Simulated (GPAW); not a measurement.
Runs of GPAW 26.7.0 on BaTiO3. Symmetry: P4mm, No. 99, tetragonal system. Conventional cell: a = 4.000 Å, b = 4.000 Å, c = 4.018 Å, α = 90.00°, β = 90.00°, γ = 90.00°. Ba (site symmetry 4mm) is surrounded by 12 O at 2.79 to 2.88 Å. Around Ti (site symmetry 4mm) lie 6 O at 1.89 to 2.13 Å. Around O (site symmetry 2mm) lie 2 Ti at 2.00 Å. O (site symmetry 4mm) is surrounded by 2 Ti at 1.89 to 2.13 Å. 

```csv
task,level,potentials or basis,spin,cell,k mesh,maxiter,k mesh for the Wannier functions,dis froz max,extra bands,num iter,other keys,gap on the mesh (eV),pressure (GPa),relaxed volume (Å³/atom),largest force (eV/Å)
wannier90,RPBE,"the program's PAW data sets (release 1.2.1) made for this functional, pw",off,as given,7 × 7 × 7,50,4 × 4 × 4,3,6,500,"several, not listed",1.94,(c),-,0.21
relaxation of cell and atoms,RPBE+D4,"the program's PAW data sets (release 1.2.1) made for this functional, pw",off,relaxed,4 × 4 × 4,150,-,-,-,-,-,(b),-0.1,(a),0.02
band structure,WC,"PAW data sets generated in the run's folder for this functional, pw","SOC, no magnetisation",as given,4 × 4 × 4,150,-,-,-,-,-,1.75,-2.3,-,0.31
relaxation of cell and atoms,r2SCAN+D3(BJ),"GPAW PAW data sets (gpaw-data 1.2.1), pw",off,relaxed,4 × 4 × 4,150,-,-,-,-,-,2.22,0.0,12.94,0.01
```

Alike in all rows: cutoff (eV) 800; smearing fermi-dirac 0.05 eV.

Problem. Estimate the missing entries.

Solution. (a) 13.33; (b) 1.85; (c) 8.1.

Caveats: spin-orbit coupling is left out, which moves the levels of the heavy elements (some runs); the real-space grid changes only in steps as the cell moves (some runs); in doubt: disentanglement not converged (some runs); the mesh misses the band edges, which the band path finds closer together (some runs); spin-orbit coupling was added after a scalar SCF, so levels and gaps hold it while energy, forces, pressure and moments don't (some runs); this program's spin-orbit splittings come out too wide for heavy elements (some runs); the PAW data sets were made with another functional, which shifts forces and pressure a little (some runs).

A k mesh can miss the band edges, and rows without SOC leave out spin-orbit coupling on Ba.

Cost: 4 timed runs behind this (inputs of 5 atoms) needed 2.5 to 31 min of wall time each, on one thread of AMD EPYC 7R13 (Zen 3) or Arm Neoverse V1. For example: WC band structure, 2.5 min; RPBE+D4 cell relaxation, 11 min; r2SCAN+D3(BJ) cell relaxation, 31 min. Each time covers all that its run computed. The hosts were shared with other jobs, which can slow a run.
